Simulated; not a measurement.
Crystal: BN.

```xyz
4
Lattice="2.4982 0.0000 0.0000 -1.2491 2.1635 0.0000 0.0000 0.0000 6.6357" Properties=species:S:1:pos:R:3 pbc="T T T"
N     1.2491    0.7212    1.6589
N     0.0000    1.4424    4.9768
B     1.2491    0.7212    4.9768
B     0.0000    1.4424    1.6589
```

| Item | Value |
| --- | --- |
| Program | unnamed code |
| Task | relaxation of cell and atoms |
| Functional | revPBE |
| Potentials or basis | built-in PAW |
| Cutoff | 420 eV (not typed: the program's choice for these potentials) |
| k mesh | 12 × 12 × 4 |
| Occupations | fermi-dirac, width 0.05 eV |
| Spin | no spin polarisation |

At the start: volume 8.97 Å³/atom.

Problem. How do energy, volume and symmetry change on relaxing?

Solution. It ends after 38 steps and the volume is 14.14 Å³/atom (+57.7 %); space group P6_3/mmc (No. 194, to 0.05 Å).

The path:
| step | energy change (eV) | largest force (eV/Å) | volume (Å³) |
| --- | --- | --- | --- |
| 1 | 0.0000 | 0.0000 | 35.87 |
| 2 | -0.0460 | 0.0000 | 38.03 |
| 3 | -0.0537 | 0.0000 | 39.99 |
| 4 | -0.0537 | 0.0000 | 39.99 |
| 5 | -0.0890 | 0.0000 | 39.99 |
| 6 | -0.0997 | 0.0000 | 41.70 |
| 7 | -0.0972 | 0.0000 | 43.50 |
| 8 | -0.1225 | 0.0000 | 43.50 |
| 9 | -0.1248 | 0.0000 | 45.15 |
| 10 | -0.1207 | 0.0000 | 46.44 |
| 11 | -0.1217 | 0.0000 | 46.24 |
| 12 | -0.1368 | 0.0000 | 46.24 |
| 13 | -0.1362 | 0.0000 | 47.62 |
| 14 | -0.1331 | 0.0000 | 48.58 |
| 15 | -0.1338 | 0.0000 | 48.43 |
| 16 | -0.1439 | 0.0000 | 48.43 |
| 17 | -0.1423 | 0.0000 | 49.59 |
| 18 | -0.1400 | 0.0000 | 50.36 |
| 19 | -0.1404 | 0.0000 | 50.25 |
| 20 | -0.1477 | 0.0000 | 50.25 |
| 21 | -0.1459 | 0.0000 | 51.27 |
| 22 | -0.1442 | 0.0000 | 51.82 |
| 23 | -0.1444 | 0.0000 | 51.76 |
| 24 | -0.1500 | 0.0000 | 51.76 |
| 25 | -0.1483 | 0.0000 | 52.65 |
| 26 | -0.1470 | 0.0000 | 53.09 |
| 27 | -0.1514 | 0.0000 | 53.09 |
| 28 | -0.1507 | 0.0000 | 53.48 |
| 29 | -0.1488 | 0.0000 | 54.19 |
| 30 | -0.1522 | 0.0000 | 54.19 |
| 31 | -0.1506 | 0.0000 | 54.90 |
| 32 | -0.1526 | 0.0000 | 54.90 |
| 33 | -0.1511 | 0.0000 | 55.55 |
| 34 | -0.1529 | 0.0000 | 55.55 |
| 35 | -0.1517 | 0.0000 | 56.10 |
| 36 | -0.1530 | 0.0000 | 56.10 |
| 37 | -0.1520 | 0.0000 | 56.56 |
| 38 | -0.1533 | 0.0000 | 56.56 |

Final structure:
```
N B
1.0
     2.52138    0.00000    0.00000
    -1.26069    2.18358    0.00000
     0.00000    0.00000   10.27334
N B
2 2
Direct
  0.66667 0.33333 0.25000
  0.33333 0.66667 0.75000
  0.66667 0.33333 0.75000
  0.33333 0.66667 0.25000
```

Caveat: the volume moved by over 15 %; the plane-wave basis is chosen anew once the cell has moved, so the energies of steps on either side of that aren't comparable; the pressure holds a Pulay correction of +0.3 GPa for the finite cutoff; this functional lacks dispersion, which binds the layers, so the pressure and a relaxed spacing across them are unreliable, and here the layers came unbound; the volume moved by +58 % from the deposited cell, more than functionals usually miss; the PAW data sets come from PBE, with cores solved anew for the run's functional, which leaves a small shift of forces and pressure.

Run time: the revPBE cell relaxation behind this (4 atoms in its input) took 72 s of wall time on 2 threads of Intel Xeon at 2.5 GHz (Skylake/Cascade Lake), with a peak memory of 0.37 GiB. The command was `dft run input.yaml --threads 2 --pin off --max-ram 5632MiB --backend cpu --events-out ev --progress --plain --runs-dir out`. The host was shared, and the program was a development build.
